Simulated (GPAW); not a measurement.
Input of a GPAW 26.7.0 run:

Contents of run.py:

```python
from ase.filters import FrechetCellFilter
from ase.io import read, write
from ase.optimize import FIRE
from gpaw import GPAW, PW

atoms = read('Fe.cif')
atoms.set_initial_magnetic_moments([3.0, 3.0])

calc = GPAW(mode=PW(600),
            xc='MGGA_X_R2SCAN+MGGA_C_R2SCAN',
            kpts={'size': (9, 9, 5), 'gamma': True},
            occupations={'name': 'fermi-dirac', 'width': 0.05},
            nbands=19,
            convergence={'density': 1e-06, 'energy': 1e-06, 'eigenstates': 1e-10},
            maxiter=150,
            txt='gpaw.txt')
atoms.calc = calc
opt = FIRE(FrechetCellFilter(atoms), trajectory='relax.traj', logfile='-')
done = opt.run(fmax=0.05, steps=100)
calc.write('gs.gpw')
write('result.traj', atoms)
print('Converged:', done)
print('Cell:', atoms.cell.cellpar().round(4))
print('Volume:', round(atoms.get_volume(), 4))
print(atoms.get_scaled_positions().round(5))
```

File Fe.cif:

```cif
data_Fe
_cell_length_a 2.43415759
_cell_length_b 2.43415759
_cell_length_c 3.84193447
_cell_angle_alpha 90.00000000
_cell_angle_beta 90.00000000
_cell_angle_gamma 120.00000000
_space_group_name_H-M_alt 'P6_3/mmc'
_space_group_name_Hall '-P 6c 2c'
_space_group_IT_number 194
loop_
_space_group_symop_operation_xyz
'x,y,z'
'-x,-y,-z'
'x-y,x,z+1/2'
'-x+y,-x,-z+1/2'
'-y,x-y,z'
'y,-x+y,-z'
'-x,-y,z+1/2'
'x,y,-z+1/2'
'-x+y,-x,z'
'x-y,x,-z'
'y,-x+y,z+1/2'
'-y,x-y,-z+1/2'
'-y,-x,-z+1/2'
'y,x,z+1/2'
'-x,-x+y,-z'
'x,x-y,z'
'-x+y,y,-z+1/2'
'x-y,-y,z+1/2'
'y,x,-z'
'-y,-x,z'
'x,x-y,-z+1/2'
'-x,-x+y,z+1/2'
'x-y,-y,-z'
'-x+y,y,z'
loop_
_atom_site_label
_atom_site_type_symbol
_atom_site_symmetry_multiplicity
_atom_site_Wyckoff_symbol
_atom_site_fract_x
_atom_site_fract_y
_atom_site_fract_z
_atom_site_occupancy
Fe1 Fe 2 c 0.6666666667 0.3333333333 0.7500000000 1
```

Potentials or basis: GPAW PAW data sets (gpaw-data 1.2.1), pw.

Run with:

```bash
$ OMP_NUM_THREADS=1 python run.py
```

Task: Predict the site moments.

Result: Fe +2.96 μB.

Task: Predict the relaxed volume.

Result: 12.51 Å³/atom.

Stress tensor (GPa, compression positive):
```
0.00 0.00 0.00
0.00 0.00 0.00
0.00 0.00 0.11
```

Caveat: each step starts from the last one's moments, so a moment once lost doesn't come back; the real-space grid changes only in steps as the cell moves; the volume moved by over 15 % at a fixed basis, so the end points are rough; the PAW data sets were made with another functional, which shifts forces and pressure a little.

The r2SCAN cell relaxation behind this (2 atoms in its input) needed 31 min of wall time on one thread of Arm Neoverse V1. The host was shared with other jobs, which can slow a run.
